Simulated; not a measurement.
Runs of the program on Yb. The structure is cubic, space group Im-3m (No. 229). Conventional cell: a = 4.303 Å, b = 4.303 Å, c = 4.303 Å, α = 90.00°, β = 90.00°, γ = 90.00°. Around Yb (site symmetry m-3m) lie 8 Yb at 3.73 Å. This isn't the form of Yb at room conditions, which is fcc.

| task | level | spin | U | cutoff (eV) | gap on the mesh (eV) | pressure (GPa) | moment (μB) |
| --- | --- | --- | --- | --- | --- | --- | --- |
| single point | PBEsol | collinear, ferromagnetic start | - | 184 | none | -3.4 | 0.00 |
| density of states | PBEsol+U | collinear, ferromagnetic start | Yb f U = 6 eV | 184 | none | -1.3 | 0.00 |
| density of states | PBEsol+U | collinear, ferromagnetic start | Yb f U = 8 eV | 184 | none | -1.0 | 0.00 |
| density of states | PBEsol+U | collinear, ferromagnetic start | Yb f U = 2 eV | 184 | none | (a) | 0.00 |
| band structure | r2SCAN | collinear, ferromagnetic start | - | 184 | - | (b) | 0.00 |
| band structure | LDA | collinear, ferromagnetic start | - | 185 | - | -4.6 | 0.00 |
| single point | PBEsol | off | - | 184 | none | -3.4 | - |
| density of states | PBEsol+U | collinear, ferromagnetic start | Yb f U = 4 eV | 184 | none | -1.8 | 0.00 |

Alike in all rows: potentials or basis all-electron LAPW, scalar-relativistic; cell as given; k mesh 9 × 9 × 9; smearing fermi-dirac 0.05 eV; basis error allowed 0.001 eV/atom.

Q: Fill in the values left out.

A: (a) -2.4; (b) -2.6.

Caveats: an open f shell can end in a state above the lowest; spin-orbit coupling is left out, which moves the levels of the heavy elements (some runs); the magnetic state may not be the lowest (some runs); U is the effective U less J, on atomic orbitals that reach past the spheres (some runs).

A k mesh can miss the band edges, and the runs leave out spin-orbit coupling on Yb.

A gap of «none» marks a metal or a gap under the smearing width.

Not every run made on this cell is shown here.

Cost: 8 timed runs behind this took 3.7 to 39 s of wall time each (median 27 s), on 2 threads of AMD EPYC 9R45 (Zen 5) or Arm Neoverse V2. Of these: PBEsol single point (2 runs), 3.7 to 11 s each; LDA band structure, 13 s; r2SCAN band structure, 37 s. Launch command: `dft run input.yaml --threads 2 --pin off --max-ram 6144MiB --backend cpu --events-out ev --progress --plain --runs-dir out`. This isn't a like-for-like benchmark. The hosts were shared with other jobs. The program was a development build.
